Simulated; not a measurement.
ZrCl4 on a (111) slab of HfO$_{2}$ (Fm-3m (No. 225)), 9 planes, outer planes O (top) and O (bottom), its top face closed with OH (H on the anions), its bottom face bare, 1 a cell of 44.6 Å², relaxed and still whole (its atoms last):

```
CELL_PARAMETERS angstrom
7.17414 0.00000 0.00000
-3.58707 6.21299 0.00000
0.00000 0.00000 30.17336
ATOMIC_POSITIONS crystal
O 0.50000 0.50000 0.26513
O 0.50000 0.00000 0.26513
O 0.00000 0.50000 0.26513
O 0.00000 0.00000 0.26513
Hf 0.33333 0.16667 0.28940
Hf 0.33333 0.66667 0.28940
Hf 0.83333 0.16667 0.28940
Hf 0.83333 0.66667 0.28940
O 0.66667 0.33333 0.31367
O 0.66667 0.83333 0.31367
O 0.16667 0.33333 0.31367
O 0.16667 0.83333 0.31367
O 0.83333 0.66667 0.36220
O 0.83333 0.16667 0.36220
O 0.33333 0.66667 0.36220
O 0.33333 0.16667 0.36220
Hf 0.66667 0.33333 0.38647
Hf 0.66667 0.83333 0.38647
Hf 0.16667 0.33333 0.38647
Hf 0.16667 0.83333 0.38647
O 0.00000 0.50000 0.41073
O 0.00000 0.00000 0.41073
O 0.50000 0.50000 0.41073
O 0.50000 0.00000 0.41073
O 0.17256 0.85552 0.45942
O 0.17389 0.31434 0.45590
O 0.67785 0.86379 0.46139
O 0.66015 0.31186 0.46245
Hf 0.99271 0.50782 0.48615
Hf 0.99865 0.00373 0.47964
Hf 0.49948 0.50896 0.48521
Hf 0.47875 0.98597 0.48404
O 0.31932 0.65280 0.49519
O 0.33053 0.17512 0.51607
O 0.82919 0.66937 0.50238
O 0.92147 0.20932 0.51834
O 0.02381 0.57171 0.56009
O 0.08147 0.95869 0.58452
O 0.48191 0.57048 0.56003
O 0.55563 0.97296 0.55123
H 0.04312 0.71381 0.57042
H 0.93269 0.92745 0.58333
H 0.51465 0.72364 0.56399
H 0.53237 0.04645 0.57642
H 0.12800 0.54734 0.57597
H 0.28153 0.14121 0.54748
H 0.54192 0.52759 0.58467
H 0.79913 0.13706 0.54030
Zr 0.14497 0.98514 0.65412
Cl 0.17705 0.68107 0.66820
Cl 0.20648 0.20046 0.71722
Cl 0.76241 0.85752 0.65495
Cl 0.51439 0.24505 0.62622
```

Theory: DFT PBE+D3(BJ), scalar-relativistic, plane waves, PAW. Cutoff 420 eV; k points 3×3×1 on the computed 53-atom cell (Γ-centred); Gaussian smearing, width 0.05 eV; no spin polarisation. A dipole correction removes the field between periodic images along c.

It binds with 1.84 eV a molecule against the clean slab and the free molecule (no zero-point or thermal terms); its shortest contact is Cl–H 2.12 Å. Take first-order desorption with no barrier to adsorption, no reaction on the face and an assumed prefactor of 10^13 s⁻¹.

Question: How long does a molecule stay at 473 K?

Answer: τ = ν⁻¹·exp(E/k_BT) with k_BT = 0.0408 eV: E/k_BT = 45.1, so τ ≈ 4×10^6 s. It outlasts a purge of seconds.

Question: Where does its peak lie in a desorption experiment heated at 5 K/s?

Answer: The peak obeys E/(k_B·T_p²) = (ν/β)·exp(−E/k_BT_p). Solving gives T_p ≈ 680 K (E/k_BT_p = 31.4). An error of 0.1 eV in E moves it by about 37 K, and larger molecules have larger prefactors, which lowers it.

Question: Is this physisorption or chemisorption?

Answer: The tightest contact, Zr–O 2.14 Å, is 0.89 times the sum of covalent radii, and deformation and lateral interaction add up to +1.30 eV. This is chemisorption.

The molecule may also break up before it leaves, which wasn't tried.

The reference crystal is the fluorite-type form of HfO2, which isn't its usual structure.

Wall times, where recorded: PBE+D3(BJ) cell relaxation (3 atoms), 2.6 s on 4 threads; PBE+D3(BJ) single point (3 runs, 5 to 53 atoms), 2.5 to 40 s each on 8 threads; PBE+D3(BJ) relaxation (4 runs, 5 to 53 atoms), 20 s to 44 min each on 4 to 8 threads. They ran on various AMD EPYC and Intel Xeon processors. Launch command of the longest: `dft run input.yaml --threads 8 --pin off --max-ram 20480MiB --backend cpu --events-out ev --progress --plain --runs-dir out`. The times give a sense of scale, and aren't a controlled comparison. The hosts were shared, and the program was a development build.
